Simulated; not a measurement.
Cu:

```
Cu
1.0
     0.00000    1.80750    1.80750
     1.80750    0.00000    1.80750
     1.80750    1.80750    0.00000
Cu
1
Direct
  0.00000 0.00000 0.00000
```

* Program: an electronic-structure code
* Task: relaxation of cell and atoms
* Functional: RPBE
* Dispersion: D3(BJ)
* Potentials or basis: built-in PAW
* Cutoff: 420 eV (not typed: the program's choice for these potentials)
* k mesh: 13 × 13 × 13
* Occupations: fermi-dirac, width 0.05 eV
* Spin: no spin polarisation

At the start: volume 11.81 Å³/atom.

Problem. Where does the relaxation end?

Solution. It ends after 8 steps and the volume is 9.74 Å³/atom (-17.5 %); space group Fm-3m (No. 225, to 0.05 Å).

Step by step:
```tsv
step	energy change (eV)	largest force (eV/Å)	volume (Å³)
1	0.0000	0.0000	11.81
2	-0.2076	0.0000	10.54
3	-0.2447	0.0000	9.38
4	-0.2554	0.0000	9.74
5	-0.2555	0.0000	9.73
6	-0.2518	0.0000	9.73
7	-0.2518	0.0000	9.74
8	-0.2518	0.0000	9.74
```

Final structure:
```
Cu
1.0
     0.00000    1.69495    1.69495
     1.69495    0.00000    1.69495
     1.69495    1.69495    0.00000
Cu
1
Direct
  0.00000 0.00000 0.00000
```

Caveat: the volume moved by over 15 %; the plane-wave basis is chosen anew once the cell has moved, so the energies of steps on either side of that aren't comparable; the volume moved by -18 % from the deposited cell, more than functionals usually miss; pairwise dispersion overbinds metals, which lowers pressure and volume; the PAW data sets come from PBE, with cores solved anew for the run's functional, which leaves a small shift of forces and pressure.

Run time: the RPBE+D3(BJ) cell relaxation behind this took 2.6 s on 2 threads of Intel Xeon 6975P-C (Granite Rapids), with a peak memory of 0.35 GiB. The command was `dft run input.yaml --threads 2 --pin off --max-ram 5632MiB --backend cpu --events-out ev --progress --plain --runs-dir out`. The host was shared, so the time is rough. The program was a development build.
